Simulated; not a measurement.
**CsPH₄N₂O₂: what each run costs**

Cell: 40 atoms, space group P4_32_12, a = 5.656 Å, b = 5.656 Å, c = 15.722 Å, α = 90.00°, β = 90.00°, γ = 90.00°.

All runs are DFT with the program on 1 thread of Intel Xeon Platinum 8559C (Emerald Rapids) (x86_64; 4 cores open to the job, memory cap 3.0 GiB, no GPU), a shared host.

Task: Rank the runs by wall time, shortest first.
A. single point, PBE with spin–orbit coupling, 420 eV, 4×4×2 k-points, smearing 0.02 eV
B. single point, PBE, 420 eV, 4×4×2 k-points, smearing 0.02 eV
C. single point, r2SCAN, 500 eV, 4×4×2 k-points, smearing 0.02 eV

Result: B (57 s, 1.1 GiB), C (88 s, 1.9 GiB), A (12 min, 3 GiB).
